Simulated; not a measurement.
ZnO2H2 (P-3m1) from a database of computed structures, relaxed with r2SCAN+rVV10, was run in a PAW code under altered settings. All numbers are computed, without spin polarisation but where a row says otherwise.

```yaml
crystal:
  lattice:
    - [3.17445, 0.00000, 0.00000]
    - [-1.58723, 2.74916, 0.00000]
    - [0.00000, 0.00000, 4.52439]
  atoms:
    - { symbol: Zn, position: [0.00000, 0.00000, 0.00000] }
    - { symbol: H, position: [0.66667, 0.33333, 0.55857] }
    - { symbol: H, position: [0.33333, 0.66667, 0.44143] }
    - { symbol: O, position: [0.66667, 0.33333, 0.77179] }
    - { symbol: O, position: [0.33333, 0.66667, 0.22821] }
```

The base run's other keys:
```yaml
kpoints:
  mp_grid: { grid: [6, 6, 4] }
hamiltonian:
  xc: pbe
scf:
  occupations: { method: fixed }
  n_extra_bands: 5
```

It takes 6 iterations with 771 plane waves at 420 eV and 24 k points, and leaves a mean stress of +7.00 GPa. The gap over this mesh is 2.610 eV. It ran on 4 threads of Arm Neoverse V1, on a shared host.

Outcomes, with energy and stress as changes against the base:
```
                                               setting            outcome  ΔF (meV/atom)  Δ mean stress (GPa)  gap on the mesh (eV)  iterations  wall time
                      scf.mixing.preconditioner: resta          converged            0.0                 0.00                 2.610           7     0.52 s
                                        accuracy: high          converged            0.0                 0.00                 2.610           8     0.59 s
                                basis.ecutrho_ratio: 8          converged            0.0                 0.00                 2.610           6     0.52 s
           hamiltonian.xc: r2scan (cutoff then 500 eV)          converged              –                -5.87                 3.199           7      1.2 s
hamiltonian.pseudopotentials: nc (cutoff then 1240 eV)          converged              –                -0.35                 2.653           8      1.5 s
                                   scf.mixing.ndim: 30          converged            0.0                 0.00                 2.610           6     0.49 s
                     scf.occupations: fermi_dirac 0.05          converged            0.0                 0.00                 2.610           6     0.49 s
                                    basis.ecutwfc: 350  converged, warned            +45                -0.16                 2.601           6     0.43 s
                                    basis.ecutwfc: 300  converged, warned           +213                -1.62                 2.612           7      0.4 s
               scf.occupations: methfessel_paxton 0.05          converged            0.0                 0.00                 2.610           6      0.5 s
                       kpoints.mp_grid.grid: [3, 3, 3]          converged          +11.7                +0.27                 2.653           6     0.34 s
```
A dash marks a value that wasn't obtained or can't be compared. Stress is positive in compression. The base took 0.48 s.

- hamiltonian.xc: r2scan. The cutoff follows the functional, from 420 to 500 eV. The mean stress moves by -5.87 GPa and the gap on the mesh by +0.589 eV (to 3.199). It's another functional on the same cell, so totals aren't comparable.
- basis.ecutwfc: 350. 589 plane waves in place of 771. The free energy moves by +45 meV an atom, the mean stress by -0.16 GPa and the gap on the mesh by -0.009 eV (to 2.601). The basis is too small: these are errors of the cutoff. Warned: cutoff below recommended.
- basis.ecutwfc: 300. 475 plane waves in place of 771. The free energy moves by +213 meV an atom, the mean stress by -1.62 GPa and the gap on the mesh by +0.002 eV (to 2.612). The basis is too small: these are errors of the cutoff. Warned: cutoff below recommended.
- kpoints.mp_grid.grid: [3, 3, 3]. The free energy moves by +11.7 meV an atom, the mean stress by +0.27 GPa and the gap on the mesh by +0.043 eV (to 2.653). The mesh is too coarse.

Within 1 meV an atom, 0.1 GPa and 0.005 eV of the base stay: scf.mixing.preconditioner: resta; accuracy: high; basis.ecutrho_ratio: 8; scf.mixing.ndim: 30; scf.occupations: fermi_dirac 0.05; scf.occupations: methfessel_paxton 0.05.
